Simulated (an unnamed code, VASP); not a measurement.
**One calculation of CdTe, two programs**

The input INCAR:

```
  PREC = Accurate
  ENCUT = 600
  EDIFF = 1E-6
  ISMEAR = 0
  SIGMA = 0.05
  LREAL = False
  LASPH = True
  NELM = 100
  ALGO = Normal
  ISIF = 3
  LWAVE = False
  LCHARG = False
  GGA = PE
  IBRION = 2
  NSW = 80
  EDIFFG = -0.03
```

The input KPOINTS:

```
regular mesh
0
Gamma
  6 6 2
```

The input POSCAR:

```
CdTe
1.0
    4.6246684451      0.0000000000      0.0000000000
   -2.3123342226      4.0050803575      0.0000000000
    0.0000000000      0.0000000000     10.4999760000
Cd Te
3 3
Direct
    0.0000000000      0.4936270000      0.6666666700
    0.5063730000      0.5063730000      0.0000000000
    0.4936270000      0.0000000000      0.3333333300
    0.0000000000      0.4971230000      0.1666666700
    0.5028770000      0.5028770000      0.5000000000
    0.4971230000      0.0000000000      0.8333333300
```

Input for the unnamed code:

```yaml
crystal:
  lattice:
    - [4.6246684451, 0.0, 0.0]
    - [-2.3123342226, 4.0050803575, 0.0]
    - [0.0, 0.0, 10.499976]
  atoms:
    - { symbol: Cd, position: [0.0, 0.493627, 0.66666667] }
    - { symbol: Cd, position: [0.506373, 0.506373, 0.0] }
    - { symbol: Cd, position: [0.493627, 0.0, 0.33333333] }
    - { symbol: Te, position: [0.0, 0.497123, 0.16666667] }
    - { symbol: Te, position: [0.502877, 0.502877, 0.5] }
    - { symbol: Te, position: [0.497123, 0.0, 0.83333333] }
basis:
  ecutwfc: 420
  ecutrho_ratio: 4
kpoints:
  mp_grid: { grid: [6, 6, 2] }
hamiltonian:
  xc: pbe
scf:
  occupations: { method: gaussian, width: 0.05 }
output:
  forces: true
  stress: true
  eigenvalues: true
relax:
  f_tol: 0.03
  max_steps: 60
  cell: { stress_tol: 0.3 }
```

Measurements of this composition are mostly on another form, of space group No. 216.

Alike in both runs: task relaxation of cell and atoms; functional PBE; k mesh 6 × 6 × 2; occupations gaussian, width 0.05 eV; no spin polarisation.

```csv
,VASP,unnamed code
version,VASP 6.6.1,unnamed code
potentials or method,"VASP PAW PBE potentials, release 64 (Cd, Te)","scalar-relativistic, plane waves, PAW"
plane-wave cutoff (eV),600,420
valence electrons in the cell,54,108
```

```csv
,VASP,unnamed code,unnamed code less VASP
"gap on the k mesh at the Fermi level, each at its own relaxed structure (eV)",none,none,-
relaxed volume (Å³/atom),32.41,32.41,0.000
relaxed cell length with the largest relative difference (Å),4.625,4.625,0.0000
```

A gap of «none» marks a metal or a gap that the smearing closes. The two sets of potentials don't hold the same shells in valence.

Caveats: the relaxation stopped at its first step, so nothing moved. Spin-orbit coupling is left out, which matters for the levels of Te.

Time and hardware:

|  | unnamed code | VASP |
| --- | --- | --- |
| wall time | 6.4 s | not given |
| run on | 4 threads | 1 core |
| processor | Arm Neoverse V2 | Intel Xeon Platinum 8488C (Sapphire Rapids) |
| launch command | `dft run input.yaml --threads 4 --pin off --max-ram 10240MiB --backend cpu --events-out ev --progress --plain --runs-dir out` | `mpirun -np 1 vasp_std > vasp.out` |

Each time is that of a single run on a shared host, so it is rough. The unnamed code's time covers its whole relaxation, of 2 steps. The unnamed code was a development build.
